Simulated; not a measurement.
## KTaF6: which input changes reach the field gradients?

Cell: a Materials Project structure (computed, not necessarily an observed phase).

```
CELL_PARAMETERS angstrom
5.23204 0.00000 0.00000
0.00000 5.23204 0.00000
0.00000 0.00000 9.65228
ATOMIC_POSITIONS crystal
K 0.00000 0.00000 0.00000
K 0.00000 0.00000 0.50000
Ta 0.50000 0.50000 0.25000
Ta 0.50000 0.50000 0.75000
F 0.24046 0.24046 0.25000
F 0.75954 0.75954 0.25000
F 0.24046 0.75954 0.75000
F 0.75954 0.24046 0.75000
F 0.31544 0.68226 0.11088
F 0.68456 0.31774 0.11088
F 0.68226 0.68456 0.88912
F 0.31544 0.31774 0.61088
F 0.31774 0.31544 0.88912
F 0.68456 0.68226 0.61088
F 0.68226 0.31544 0.38912
F 0.31774 0.68456 0.38912
```

Atom numbers follow the list; atoms alike are taken as one site, whose name carries the number of the first.

Reference run. The numbers come from a DFT calculation (PBE, plane waves and PAW, scalar-relativistic, 420 eV cutoff, Γ-centred 4×4×2 k-points, Fermi–Dirac smearing 0.02 eV).

It gives V_zz (10²¹ V/m²) F9 4.32 (η 0.13), Ta -3.59 (η 0.73), K 0.65 (η 0.00), among others. Each of these runs changes the input as listed (caps on SCF iterations aside):

A. basis.ecutwfc: not typed → 58.8 Ry
B. hamiltonian.hubbard: not typed → {sites: [{species: Ta, l: d, u_eff: 4.0}], double_counting: amf}; scf.occupations.method: fermi_dirac → cold; scf.occupations.width: 0.02 → 0.005

(1) Which of these changes matter for the gradients?

Results:

(1) 

```tsv
run	F9 V_zz (η)	Ta V_zz (η)	K V_zz (η)	largest change of a gradient tensor, all atoms	note
A	4.36 (0.13)	-3.59 (0.73)	0.64 (0.00)	0.04	converged
B	4.55 (0.12)	-3.64 (0.71)	0.64 (0.00)	0.24	converged
```

Run B moves them most, on F5 (V_zz from 4.05 to 4.29).

In run B the shift comes from hamiltonian.hubbard: the other keys steer the path to self-consistency or leave the density as it is (the gap is far wider than the smearing).

On the reference run: Without spin–orbit coupling the gradients at and beside Ta can be off by some per cent, at some sites by more. With these PAW files V_zz is typically within 2 to 3 % of all-electron values, but misses above 10 % occur on Ta.

Run times: 3 timed runs behind this (inputs of 16 atoms) took 24 to 55 s of wall time each, on one thread of Arm Neoverse V2. Launch command: `dft run input.yaml --threads 1 --pin off --max-ram 2560MiB --backend cpu --events-out ev --progress --plain --runs-dir out`. The hosts were shared with other jobs. The program was a development build.
